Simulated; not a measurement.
Ta under changes of volume

One of the cells (18.819 Å³/atom); the others are scaled copies at fixed shape and fractional positions:

```xyz
2
Lattice="2.9004 0.0000 0.0000 -1.4502 2.5118 0.0000 0.0000 0.0000 5.1663" Properties=species:S:1:pos:R:3 pbc="T T T"
Ta    0.0000    1.6745    1.2916
Ta    1.4502    0.8373    3.8747
```

This isn't the form of Ta at room conditions, which is bcc.

| Property | Result |
| --- | --- |
| Program | unnamed code |
| Functional | r2SCAN |
| Potentials or basis | all-electron LAPW, scalar-relativistic |
| Cutoff | 252 eV (chosen from the basis error) |
| Basis error allowed | 0.001 eV/atom |
| k mesh | 11 × 11 × 5 |
| Occupations | fermi-dirac, width 0.05 eV |
| Spin | no spin polarisation |

```csv
volume (Å³/atom),energy over the lowest point (meV/atom),pressure (GPa)
17.689,20.77,9.1
18.066,?,?
18.442,0.00,0.2
18.819,4.27,-3.6
19.195,17.13,-7.1
19.571,37.77,-10.3
19.948,65.52,-13.2
```

What does the run at 18.066 Å³/atom give?

Energy over the lowest point 5.18 meV/atom; pressure 4.4 GPa.

Worked out: A Birch-Murnaghan fit of order 3 (a polynomial in V^(-2/3)) to the other rows has its minimum at 18.45 Å³/atom with B0 = V·E''(V) = 197 GPa and B' = 3.8 at fixed shape and positions, which overstates the stiffness. It gives 5.15 meV/atom at 18.066 Å³/atom, against the run's 5.18, and -dE/dV = 4.3 GPa, against 4.4.

Energies are extrapolated to zero smearing.

The runs don't all hold the same shells in valence.

Run times: 7 timed runs behind this (r2SCAN single point; inputs of 2 atoms) took 96 s to 2.1 min of wall time each (median 1.8 min), on one thread of Intel Xeon at 2.5 GHz (Skylake/Cascade Lake). Launch command: `dft run input.yaml --threads 1 --pin off --max-ram 3072MiB --backend cpu --events-out ev --progress --plain --runs-dir out`. The hosts were shared, so the times are rough. The program was a development build.
